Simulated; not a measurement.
# Ni2P2O7: the cost of one run

Computed with an electronic-structure code (DFT, PAW plane waves, r2scan, unless a step's input says otherwise).

## Step 1: The system as given

It takes space group P2_1/c (No. 14, monoclinic). The conventional cell has a = 4.475 Å, b = 9.913 Å, c = 5.212 Å, α = 90.00°, β = 97.46°, γ = 90.00°. Ni (site symmetry 1) is surrounded by 6 O at 2.03 to 2.20 Å. P (site symmetry 1) has 4 O at 1.52 to 1.56 Å in its first shell of neighbours. O (site symmetry 1) has 1 P at 1.52 Å and 2 Ni at 2.03 to 2.17 Å in its first shell of neighbours. O (site symmetry 1) has 1 P at 1.53 Å and 2 Ni at 2.03 to 2.10 Å in its first shell of neighbours. O (site symmetry 1) has 1 P at 1.53 Å and 2 Ni at 2.05 to 2.20 Å in its first shell of neighbours. Around O (site symmetry -1) lie 2 P at 1.56 Å.

Coordinates:

```cif
data_structure
_symmetry_space_group_name_H-M 'P2_1/c'
_symmetry_Int_Tables_number 14
_cell_length_a 4.4750
_cell_length_b 9.9130
_cell_length_c 5.2120
_cell_angle_alpha 90.000
_cell_angle_beta 97.460
_cell_angle_gamma 90.000
_cell_volume 229.25
loop_
_atom_site_label
_atom_site_type_symbol
_atom_site_symmetry_multiplicity
_atom_site_Wyckoff_symbol
_atom_site_fract_x
_atom_site_fract_y
_atom_site_fract_z
_atom_site_occupancy
Ni1 Ni 4 e 0.90340 0.65656 0.58406 1
P1 P 4 e 0.35790 0.88874 0.65690 1
O1 O 4 e 0.61770 0.79630 0.76180 1
O2 O 4 e 0.11940 0.82070 0.46350 1
O3 O 4 e 0.21320 0.95850 0.87130 1
O4 O 2 d 0.50000 0.00000 0.50000 1
```

## Step 2: A run

input.yaml

```yaml
crystal:
  lattice:
    - [4.475, 0.0, 0.0]
    - [0.0, 9.913, 0.0]
    - [-0.67669482, 0.0, 5.1678843]
  atoms:
    - { symbol: Ni, position: [0.9034, 0.65656, 0.58406], spin: 2.0 }
    - { symbol: Ni, position: [0.0966, 0.15656, 0.91594], spin: 2.0 }
    - { symbol: Ni, position: [0.0966, 0.34344, 0.41594], spin: 2.0 }
    - { symbol: Ni, position: [0.9034, 0.84344, 0.08406], spin: 2.0 }
    - { symbol: P, position: [0.3579, 0.88874, 0.6569] }
    - { symbol: P, position: [0.6421, 0.38874, 0.8431] }
    - { symbol: P, position: [0.6421, 0.11126, 0.3431] }
    - { symbol: P, position: [0.3579, 0.61126, 0.1569] }
    - { symbol: O, position: [0.6177, 0.7963, 0.7618] }
    - { symbol: O, position: [0.3823, 0.2963, 0.7382] }
    - { symbol: O, position: [0.3823, 0.2037, 0.2382] }
    - { symbol: O, position: [0.6177, 0.7037, 0.2618] }
    - { symbol: O, position: [0.1194, 0.8207, 0.4635] }
    - { symbol: O, position: [0.8806, 0.3207, 0.0365] }
    - { symbol: O, position: [0.8806, 0.1793, 0.5365] }
    - { symbol: O, position: [0.1194, 0.6793, 0.9635] }
    - { symbol: O, position: [0.2132, 0.9585, 0.8713] }
    - { symbol: O, position: [0.7868, 0.4585, 0.6287] }
    - { symbol: O, position: [0.7868, 0.0415, 0.1287] }
    - { symbol: O, position: [0.2132, 0.5415, 0.3713] }
    - { symbol: O, position: [0.5, 0.0, 0.5] }
    - { symbol: O, position: [0.5, 0.5, 0.0] }
  symmetry: { tolerance: 0.0003 }
hamiltonian:
  xc: r2scan
  pseudopotentials: { kind: paw, paw: { folder: soft_1 } }
basis:
  ecutwfc: 500
magnetization:
  spin_polarized: true
scf:
  occupations: { method: fermi_dirac, width: 0.05 }
kpoints:
  mp_grid: { grid: [5, 3, 4], shift: [0, 0, 0] }
output:
  forces: true
  stress: true
  eigenvalues: true
```

Run with:

```sh
> dft run input.yaml --threads 6 --pin off --max-ram 14336MiB --backend cpu --events-out ev --progress --plain --runs-dir out
```

**Question.** How long does this run take on 6 threads of AMD EPYC 9R45 (Zen 5), shared host, and how much memory does it need?

About 24 s, with a peak of 2.4 GiB.
